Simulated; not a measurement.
BaCd: pressure against volume

BaCd, Pm-3m, a = 4.241 Å. The structure is a Materials Project entry; whether it is the stable form wasn't checked. The program: r2SCAN, PAW, 500 eV, Γ-centred 10×10×10 mesh on 2 atoms, Gaussian smearing 0.10 eV; no spin polarisation. Symmetry fixes shape and atoms, so the cell is only scaled; pressure is positive in compression.

```
V (Å³/atom) P (GPa)
     35.844     1.51
     36.988     0.70
     38.132     0.00
     39.276        ?
     40.420    -1.12
```

Task: Take V0 = 38.132 Å³/atom, fit the third-order Birch–Murnaghan form to the other rows, and predict the missing pressure.

Result: With the Eulerian strain f = ½[(V0/V)^(2/3) − 1] and y = P/[3f(1 + 2f)^(5/2)], the form is the line y = B0 + 1.5 B0 (B0′ − 4) f. Rows (f, y): 0.02106, 21.56; 0.01026, 21.62; -0.01905, 21.60. Means f = 0.004090, y = 21.593; Σ(Δf)² = 0.0008615, ΣΔfΔy = -0.0005554; the slope is their ratio. y = 21.60 − 0.6447 f GPa, so B0 = 21.6 GPa and B0′ = 4 + 2 × (-0.6447)/(3 × 21.60) = 3.98. At V = 39.276, f = -0.00976, y = 21.606 and P = -0.60 GPa. The run gave -0.60 GPa, the same to the digits shown.

Wall time of the runs with 2 atoms in the input, where recorded: r2SCAN single point (4 runs), 9.4 to 9.6 s each; r2SCAN cell relaxation, 51 s. They ran on one thread (processor not recorded). Each time covers all that its run computed. The program was a development build.
